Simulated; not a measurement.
## Zn: equation of state with LDA

The system is Zn.

```
Zn
1.0
     2.67000    0.00000    0.00000
    -1.33500    2.31229    0.00000
     0.00000    0.00000    4.96600
Zn
2
Cartesian
  1.3350 0.7708 3.7245
  0.0000 1.5415 1.2415
```

```
Program             : unnamed code
Task                : equation of state
Functional          : LDA
Potentials or basis : all-electron LAPW, scalar-relativistic
Basis error allowed : 0.001 eV/atom
k mesh              : 11 × 11 × 6
Occupations         : fermi-dirac, width 0.05 eV
Spin                : no spin polarisation
```

```
Equilibrium volume                        : 13.63 Å³/atom (rough: see the caveat)
Bulk modulus at fixed shape and positions : 106 GPa (rough)
```

Energy against volume, from the lowest point:
```
volume (Å³/atom)  energy (meV/atom)
          14.410               0.00
          14.716              11.20
          15.023              25.14
          15.330              41.44
          15.636              59.79
          15.943              79.88
          16.249             101.46
```

All runs of the series together: 95 s on 1 thread of Arm Neoverse V2, with other jobs on the host.

Caveat: the minimum lies near or beyond the end of the volumes run; the cell was scaled at fixed shape and fractional positions, which overstates the stiffness of a crystal with free parameters, most of all of layers and chains.
